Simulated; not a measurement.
NbRu:

```
Ru Nb
1.0
     3.00000    0.00000    0.00000
     0.00000    3.00000    0.00000
     0.00000    0.00000    3.38000
Ru Nb
1 1
Cartesian
  1.5000 1.5000 1.6900
  0.0000 0.0000 0.0000
```

```yaml
Program: an electronic-structure code
Task: relaxation of cell and atoms
Functional: r2SCAN
Potentials_or_basis: all-electron LAPW, scalar-relativistic
Basis_error_allowed: 0.001 eV/atom
k_mesh: 9 × 9 × 8
Occupations: fermi-dirac, width 0.05 eV
Spin: no spin polarisation
```

At the start: volume 15.21 Å³/atom.

Problem. Where does the relaxation end?

Solution. Over 5 steps the energy falls by 19.4 meV/atom and the volume is 15.78 Å³/atom (+3.7 %); space group P4/mmm (No. 123, to 0.05 Å).

Step by step:
```
step  energy change (eV)  largest force (eV/Å)  volume (Å³)
   1              0.0000                0.0000        30.42
   2             -0.0381                0.0000        31.68
   3             -0.0388                0.0000        31.56
   4             -0.0388                0.0000        31.55
   5             -0.0388                0.0000        31.55
```

Final structure:
```xyz
2
Lattice="3.0572 0.0000 0.0000 0.0000 3.0572 0.0000 0.0000 0.0000 3.3760" Properties=species:S:1:pos:R:3 pbc="T T T"
Ru    1.5286    1.5286    1.6880
Nb    0.0000    0.0000    0.0000
```

The r2SCAN cell relaxation behind this (2 atoms in its input) took 2.3 min on one thread of Arm Neoverse V1, with a peak memory of 0.52 GiB. Command: `dft run input.yaml --threads 1 --pin off --max-ram 3072MiB --backend cpu --events-out ev --progress --plain --runs-dir out`. The host was shared, so the time is rough. The program was a development build.
